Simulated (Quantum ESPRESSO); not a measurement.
CaZn under changes of volume

One of the cells (29.467 Å³/atom); the others are scaled copies at fixed shape and fractional positions:

```
Zn Ca
1.0
     0.00000    3.08872    3.08872
     3.08872    0.00000    3.08872
     3.08872    3.08872    0.00000
Zn Ca
1 1
Direct
  0.50000 0.50000 0.50000
  0.00000 0.00000 0.00000
```

The cell comes from a database or a generator and needn't be the stable form of this composition.

* Program: Quantum ESPRESSO 7.5
* Functional: PBE
* Potentials or basis: SSSP 1.3 efficiency PBE
* Cutoff: 748 eV
* Density cutoff: 5987 eV
* k mesh: 8 × 8 × 8
* Occupations: fermi-dirac, width 0.05 eV
* Spin: no spin polarisation

```tsv
volume (Å³/atom)	energy over the lowest point (meV/atom)	pressure (GPa)
27.699	?	?
28.288	2.35	0.9
28.877	0.10	0.3
29.467	0.00	-0.3
30.056	1.80	-0.8
30.646	5.35	-1.2
31.235	10.46	-1.6
```

Question: What does the run at 27.699 Å³/atom give?

Answer: Energy over the lowest point 6.95 meV/atom; pressure 1.5 GPa.

Worked out: A Birch-Murnaghan fit of order 3 (a polynomial in V^(-2/3)) to the other rows has its minimum at 29.20 Å³/atom with B0 = V·E''(V) = 27 GPa and B' = 4.1. It gives 6.95 meV/atom at 27.699 Å³/atom, against the run's 6.95, and -dE/dV = 1.6 GPa, against 1.5.

Energies are extrapolated to zero smearing.

Run times: 7 timed runs behind this (PBE single point; inputs of 2 atoms) took 30 to 35 s of wall time each (median 31 s), on one thread of AMD EPYC 7R13 (Zen 3). Launch command: `OMP_NUM_THREADS=1 pw.x -in pw.in > pw.out`. The hosts were shared with other jobs, which can slow a run.
